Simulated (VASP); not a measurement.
Crystal: GaAs.

```
As Ga
1.0
     3.99359    0.00000    0.00000
    -1.99680    3.45855    0.00000
     0.00000    0.00000    6.58611
As Ga
2 2
Direct
  0.66667 0.33333 0.87402
  0.33333 0.66667 0.37402
  0.66667 0.33333 0.49998
  0.33333 0.66667 0.99998
```

Measurements of this composition are mostly on another form, of space group No. 216.

* Program: VASP 6.6.1
* Task: relaxation of cell and atoms
* Functional: PBE
* Potentials or basis: VASP PAW PBE potentials, release 54 (As, Ga)
* Cutoff: 580 eV
* k mesh: 8 × 8 × 4
* Occupations: fermi-dirac, width 0.05 eV
* Spin: no spin polarisation

At the start: pressure 3.5 GPa; volume 22.74 Å³/atom.

Problem. How do energy, volume and symmetry change on relaxing?

Solution. Over 3 steps the energy falls by 11.9 meV/atom and the volume is 23.90 Å³/atom (+5.1 %); space group P6_3mc (No. 186, to 0.05 Å).

The path:
```tsv
step	energy change (eV)	largest force (eV/Å)	pressure (GPa)	volume (Å³)
1	0.0000	0.0179	3.46	90.97
2	-0.0402	0.0215	-1.17	97.59
3	-0.0477	0.0128	0.01	95.61
```

Final structure:
```
As Ga
1.0
     4.06130    0.00000    0.00000
    -2.03065    3.51719    0.00000
     0.00000    0.00000    6.69317
As Ga
2 2
Direct
  0.66667 0.33333 0.87392
  0.33333 0.66667 0.37392
  0.66667 0.33333 0.50008
  0.33333 0.66667 0.00008
```

The PBE cell relaxation behind this (4 atoms in its input) took 2.1 min of wall time on one MPI rank of AMD EPYC 7R43 (Zen 3). Command: `mpirun -np 1 vasp_std > vasp.out`. The host was shared with other jobs, which can slow a run.
